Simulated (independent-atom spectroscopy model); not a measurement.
NaAlGe: photoelectron survey

Material: NaAlGe, density 3.161 g/cm³ (from a cell in the Crystallography Open Database). Peak areas are calculated for a homogeneous solid (computed cross sections, dipole angular factors, TPP-2M paths, tabulated binding energies of the elements, no chemical shifts). The TPP-2M gap parameter is set to 0, which shortens the paths if the solid is an insulator. Listed are full shells bound by more than 14 eV, with kinetic energy above 150 eV and area above 1 % of the strongest (a doublet is listed only if both partners pass the cuts on binding and kinetic energy, and then whole if its stronger partner passes 1 %); Auger lines and the 2s levels of N, O and F are left out, and shallow levels are bands in real solids.

Conditions: photon energy 1253.6 eV, 90° between source and analyser.

```
binding energy (eV)  assignment  relative intensity
               29.2    Ge 3d5/2                36.6
               29.8    Ge 3d3/2                25.1
               30.5       Na 2p                 8.1
               63.5       Na 2s                18.1
               72.6       Al 2p                22.0
              117.8       Al 2s                30.5
              120.8    Ge 3p3/2                89.6
              124.9    Ge 3p1/2                46.0
              180.1       Ge 3s                43.8
             1070.8       Na 1s               100.0
```

**Question.** How do the shares of the listed intensity compare with the atomic fractions?

**Answer.** Ge: 57.4 % of the intensity, 33.3 % of the atoms; Na: 30.1 % of the intensity, 33.3 % of the atoms; Al: 12.5 % of the intensity, 33.3 % of the atoms. Subshell cross sections and mean free paths differ from peak to peak.
